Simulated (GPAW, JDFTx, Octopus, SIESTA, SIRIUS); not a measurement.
## One calculation of CrB2, 5 ways

```
Cr B
1.0
     2.97000    0.00000    0.00000
    -1.48500    2.57210    0.00000
     0.00000    0.00000    3.07000
Cr B
1 2
Direct
  0.00000 0.00000 0.00000
  0.66667 0.33333 0.50000
  0.33333 0.66667 0.50000
```

Alike in all runs: task single point; functional PBEsol; k mesh 10 × 10 × 9; occupations fermi-dirac, width 0.05 eV; collinear spin, ferromagnetic start; no spin-orbit coupling. Pressure is positive in compression and, in plane waves, holds the error of the finite cutoff.

```json
{"program and potentials": "SIRIUS, PseudoDojo 0.4.1 PBEsol standard (scalar relativistic)", "plane-wave cutoff (eV)": "1280", "notes": "6.67 valence electrons an atom on average", "pressure (GPa)": "-9.57", "net moment per atom (μB)": "0.44"}
{"program and potentials": "GPAW, PAW data sets generated for this functional", "plane-wave cutoff (eV)": "800", "notes": "4 valence electrons an atom on average", "pressure (GPa)": "-9.45", "net moment per atom (μB)": "0.41"}
{"program and potentials": "SIESTA, files PseudoDojo sr-pbesol-0.4.1-standard, DZP (energy shift 0.003 Ry; two zetas on semicore shells)", "plane-wave cutoff (eV)": "-", "notes": "atomic basis; 6.67 valence electrons an atom on average", "pressure (GPa)": "-7.83", "net moment per atom (μB)": "0.43"}
{"program and potentials": "JDFTx, PseudoDojo-SR-PBEsol-0.4.1-standard with smoothed tails", "plane-wave cutoff (eV)": "1279", "notes": "6.67 valence electrons an atom on average", "pressure (GPa)": "-9.57", "net moment per atom (μB)": "0.44"}
{"program and potentials": "Octopus, pseudodojo_pbesol (PseudoDojo 0.4, PBEsol)", "plane-wave cutoff (eV)": "-", "notes": "6.67 valence electrons an atom on average", "pressure (GPa)": "-", "net moment per atom (μB)": "0.44"}
```

The pressure spans -9.57 (JDFTx, PseudoDojo-SR-PBEsol-0.4.1-standard with smoothed tails) to -7.83 GPa (SIESTA, files PseudoDojo sr-pbesol-0.4.1-standard, DZP (energy shift 0.003 Ry; two zetas on semicore shells)). The net moment per atom spans 0.41 (GPAW, PAW data sets generated for this functional) to 0.44 μB (JDFTx, PseudoDojo-SR-PBEsol-0.4.1-standard with smoothed tails). The state is the one that the start led to, which needn't be the lowest. Rows in atomic bases carry the error of their basis and grid, which can be large.

The functional is the same throughout but for its coding, so the spread measures potentials, basis and numerics; runs on potential files found faulty are left out.

Wall-clock times with 3 atoms in the input: PBEsol single point in GPAW, 34 s, on one thread. The hosts were shared, so the times are rough.
